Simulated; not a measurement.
Hf3N2 from a semilocal functional to hybrids

```cif
data_structure
_symmetry_space_group_name_H-M 'R-3m:H'
_symmetry_Int_Tables_number 166
_cell_length_a 3.2042
_cell_length_b 3.2042
_cell_length_c 23.1871
_cell_angle_alpha 90.000
_cell_angle_beta 90.000
_cell_angle_gamma 120.000
_cell_volume 206.16
loop_
_atom_site_label
_atom_site_type_symbol
_atom_site_symmetry_multiplicity
_atom_site_Wyckoff_symbol
_atom_site_fract_x
_atom_site_fract_y
_atom_site_fract_z
_atom_site_occupancy
Hf1 Hf 6 c 0.00000 0.00000 0.77945 1
Hf2 Hf 3 a 0.00000 0.00000 0.00000 1
N1 N 6 c 0.66667 0.33333 0.94460 1
```

All runs: unnamed code, plane waves and PAW, scalar-relativistic (no spin–orbit coupling), 6×6×6 k-mesh, Gaussian smearing of 0.05 eV, no spin polarisation. Semilocal reference PBE: gap zero (metallic on this mesh), pressure 4.6 GPa. The hybrids carry no U.

Task: What gap and pressure does revPBE0 give at this geometry?

Result: Gap zero (metallic on this mesh), pressure 4.0 GPa.

Task: And the other functionals?

Result: 
```tsv
functional	gap	pressure (GPa)	cutoff (eV)	core-seconds
revPBE0	zero (metallic on this mesh)	4.0	420	410
B3LYP	zero (metallic on this mesh)	7.6	420	410
HSE06-type hybrid with an exact-exchange fraction of 0.15	zero (metallic on this mesh)	2.9	420	290
```

On shared hosts the hybrid runs at the reference's cutoff took roughly 24 to 34 times the core time of the semilocal one on the same mesh, with some more bands.

Caveats: core times come from shared hosts and scatter; exact exchange suits metals badly: it thins the states at the Fermi level; filled bands differ between k-points; gaps are read on a coarse mesh; stress loosely converged; the mesh of this hybrid run is coarse for a metal; the structure was taken from the Materials Project database, whose cells are computed, and wasn't matched to a measured crystal.

Hardware for the timed runs behind this: 4 threads of Arm Neoverse V1. The machines were shared, and the program was a development build.
